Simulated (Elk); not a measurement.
The system is KCl (Sylvite).

```
K Cl
1.0
     0.00000    3.14647    3.14647
     3.14647    0.00000    3.14647
     3.14647    3.14647    0.00000
K Cl
1 1
Direct
  0.00000 0.00000 0.00000
  0.50000 0.50000 0.50000
```

Program: Elk 11.2.3 (patched build). Alike in all runs: no spin polarisation; cell as given; k mesh 7 × 7 × 7; smearing fermi-dirac 0.05 eV.

Q: Order these runs on this cell by their band gap on the k mesh, lowest first.
A. level LDA; potentials or basis APW+lo; tasks [0, 21]; muffin-tin radii Cl 2.2, K 2.4 bohr; gmaxvr 14; lmaxapw 9; rgkmax 8
B. level PBEsol; potentials or basis APW+lo converged; tasks [0, 33, 43, 53]; muffin-tin radii Cl 2.2, K 2.4 bohr; gmaxvr 20; lmaxapw 10; nxlo 2; rgkmax 10
C. level PBE; potentials or basis APW+lo converged; tasks [0, 33, 43, 53]; muffin-tin radii K 2.4, Cl 2.2 bohr; gmaxvr 20; lmaxapw 10; nxlo 2; rgkmax 10

A: A (4.75 eV), B (5.03 eV), C (5.19 eV).

Caveats: an odd mesh through Γ misses points on the zone boundary, where band edges often lie (some runs).

Not every run made on this cell is shown here.

Wall-clock times with 2 atoms in the input: LDA band structure, 6 s on 4 threads of Intel Xeon Platinum 8488C (Sapphire Rapids); PBE single point, 35 s on 4 threads of Arm Neoverse V2; PBEsol single point, 36 s on 4 threads of AMD EPYC 7R43 (Zen 3). This isn't a like-for-like benchmark. The hosts were shared with other jobs, which can slow a run.
